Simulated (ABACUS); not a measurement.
Mo2C under changes of volume

One of the cells (12.507 Å³/atom); the others are scaled copies at fixed shape and fractional positions:

```
CELL_PARAMETERS angstrom
3.05605 0.00000 0.00000
-1.52802 2.64662 0.00000
0.00000 0.00000 4.63896
ATOMIC_POSITIONS crystal
Mo 0.66667 0.33333 0.75023
Mo 0.33333 0.66667 0.24977
C 0.00000 0.00000 0.50000
```

The cell comes from a database or a generator and needn't be the stable form of this composition.

```yaml
Program: ABACUS 3.10.1
Functional: PBE
Potentials_or_basis: PseudoDojo NC SR 0.4.1 PBE standard
Cutoff: 1116 eV
Density_cutoff: 4463 eV
Basis: plane waves
k_mesh: 10 × 10 × 6
Occupations: fermi-dirac, width 0.05 eV
Spin: no spin polarisation
```

```tsv
volume (Å³/atom)	energy over the lowest point (meV/atom)	pressure (GPa)	largest force (eV/Å)
11.757	59.48	24.1	0.776
12.007	28.15	16.1	0.526
12.257	8.73	8.9	0.295
12.507	0.00	2.4	0.083
12.757	?	?	?
13.007	10.46	-8.7	0.297
13.257	27.80	-13.4	0.466
```

Task: What does the run at 12.757 Å³/atom give?

Result: Energy over the lowest point 0.90 meV/atom; pressure -3.5 GPa; largest force 0.114 eV/Å.

Worked out: A Birch-Murnaghan fit of order 3 (a polynomial in V^(-2/3)) to the other rows has its minimum at 12.61 Å³/atom with B0 = V·E''(V) = 298 GPa and B' = 4.3 at fixed shape and positions, which overstates the stiffness. It gives 0.90 meV/atom at 12.757 Å³/atom, against the run's 0.90, and -dE/dV = -3.4 GPa, against -3.5.

Energies are extrapolated to zero smearing.

Caveats: there are fewer bands than atomic start orbitals, so a level may be missed at k points of high symmetry.

Run times: 7 timed runs behind this (PBE equation of state; inputs of 3 atoms) needed 21 to 24 s of wall time each (median 22 s), on 4 MPI ranks of Intel Xeon Platinum 8375C (Ice Lake). Launch command: `OMP_NUM_THREADS=1 mpirun -np 4 abacus > log`. The hosts were shared, so the times are rough.
